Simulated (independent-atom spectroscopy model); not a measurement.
**X-ray fluorescence of CeInPd₂**

Material: CeInPd₂, density 9.109 g/cm³ (from a cell in the Crystallography Open Database). Simulated primary fluorescence of a thick homogeneous sample (Sherman equation, xraylib cascade cross sections); no secondary enhancement or detector response. Only a fixed set of main lines is modelled (Kα, Kβ; from Sc Lℓ, Lη, Lα, Lβ1-4,6,15, Lγ1-3; from Gd Mα and Mβ, which are rough), and Siegbahn partners within 80 eV are merged at their weighted mean. Lines under 1 keV or 0.3 % are left out.

Input settings:

```yaml
task: "xrf"
elements: ["Ce", "In", "Pd"]
counts: [1, 1, 2]
density: 9.109   # g/cm^3
photon_energy: 30.0   # keV
incidence_angle: 45   # deg
take_off_angle: 45   # deg
```

Conditions: 30 keV photons, incidence 45°, take-off 45° from the surface.

| energy (keV) | assignment | relative intensity | depth (μm) |
| --- | --- | --- | --- |
| 2.838 | Pd Lα1,2 | 0.47 | 1.0 |
| 21.020 | Pd Kα2 | 52.4 | 16 |
| 21.177 | Pd Kα1 | 100.0 | 16 |
| 23.809 | Pd Kβ1,3 | 30.3 | 18 |
| 24.002 | In Kα2 | 37.9 | 18 |
| 24.210 | In Kα1 | 71.6 | 18 |
| 24.299 | Pd Kβ2 | 5.2 | 18 |
| 27.263 | In Kβ1,3 | 15.2 | 14 |
| 27.863 | In Kβ2 | 2.9 | 14 |

The depth is the 1/e sampling depth of each line in this geometry.

No peak is listed for Ce: its lines are not excited, lie outside the range or fall under the cut.
